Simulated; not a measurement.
Here is a calculation.

input.yaml

```yaml
crystal:
  lattice:
    - [0.0, 2.904612, 2.904612]
    - [2.904612, 0.0, 2.904612]
    - [2.904612, 2.904612, 0.0]
  atoms:
    - { symbol: Hg, position: [0.0, 0.0, 0.0] }
    - { symbol: Se, position: [0.5, 0.5, 0.5] }
hamiltonian:
  xc: pbe
  pseudopotentials: { kind: paw }
kpoints:
  mp_grid: { grid: [8, 8, 8] }
scf:
  occupations: { method: gaussian, width: 0.013 }
output:
  forces: true
  stress: true
  eigenvalues: true
  write_density: true
  write_potential: true
  elf: true
  volumetric_format: npy
```

Potentials or basis: built-in PAW.

Run with:

```sh
$ dft run input.yaml --threads 2 --pin off --max-ram 5632MiB --backend cpu --events-out ev --progress --plain --runs-dir out
```

Q: What does it give for the pressure?

A: -0.4 GPa.

Q: Estimate the band gap on the k mesh.

A: None (metal or under the smearing width).

Spin-orbit coupling is left out, which matters for the levels of Hg.

Timing: the PBE single point behind this (2 atoms in its input) took 1.8 s of wall time on 2 threads of Arm Neoverse V1, with a peak memory of 0.33 GiB. The host was shared with other jobs. The program was a development build.
